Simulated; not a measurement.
Crystal: Cu3N.

```
Cu N
1.0
     3.80700    0.00000    0.00000
     0.00000    3.80700    0.00000
     0.00000    0.00000    3.80700
Cu N
3 1
Direct
  0.00000 0.00000 0.50000
  0.00000 0.50000 0.00000
  0.50000 0.00000 0.00000
  0.00000 0.00000 0.00000
```

```yaml
Program: an electronic-structure code
Task: relaxation of cell and atoms
Functional: LDA
Potentials_or_basis: built-in PAW
Cutoff: "420 eV (not typed: the program's choice for these potentials)"
k_mesh: 7 × 7 × 7
Occupations: fermi-dirac, width 0.05 eV
Spin: no spin polarisation
```

At the start: volume 13.79 Å³/atom.

Task: Where does the relaxation end?

Result: It ends after 7 steps and the volume is 12.87 Å³/atom (-6.7 %); space group Pm-3m (No. 221, to 0.05 Å).

Step by step:
| step | energy change (eV) | largest force (eV/Å) | volume (Å³) |
| --- | --- | --- | --- |
| 1 | 0.0000 | 0.0000 | 55.18 |
| 2 | -0.0769 | 0.0000 | 53.50 |
| 3 | -0.1137 | 0.0000 | 51.27 |
| 4 | -0.1138 | 0.0000 | 51.53 |
| 5 | -0.1084 | 0.0000 | 51.53 |
| 6 | -0.1085 | 0.0000 | 51.48 |
| 7 | -0.1084 | 0.0000 | 51.48 |

Final structure:
```cif
data_structure
_symmetry_space_group_name_H-M 'P 1'
_symmetry_Int_Tables_number 1
_cell_length_a 3.7201
_cell_length_b 3.7201
_cell_length_c 3.7201
_cell_angle_alpha 90.000
_cell_angle_beta 90.000
_cell_angle_gamma 90.000
_cell_volume 51.48
loop_
_atom_site_label
_atom_site_type_symbol
_atom_site_fract_x
_atom_site_fract_y
_atom_site_fract_z
_atom_site_occupancy
Cu1 Cu 0.00000 0.00000 0.50000 1
Cu2 Cu 0.00000 0.50000 0.00000 1
Cu3 Cu 0.50000 0.00000 0.00000 1
N1 N 0.00000 0.00000 0.00000 1
```

Caveat: the plane-wave basis is chosen anew once the cell has moved, so the energies of steps on either side of that aren't comparable; the pressure holds a Pulay correction of +0.3 GPa for the finite cutoff; the PAW data sets come from PBE, with cores solved anew for the run's functional, which leaves a small shift of forces and pressure.

Timing: the LDA cell relaxation behind this (4 atoms in its input) took 16 s on 2 threads of Intel Xeon at 2.5 GHz (Skylake/Cascade Lake), with a peak memory of 0.37 GiB. Launch command: `dft run input.yaml --threads 2 --pin off --max-ram 5632MiB --backend cpu --events-out ev --progress --plain --runs-dir out`. The host was shared, and the program was a development build.
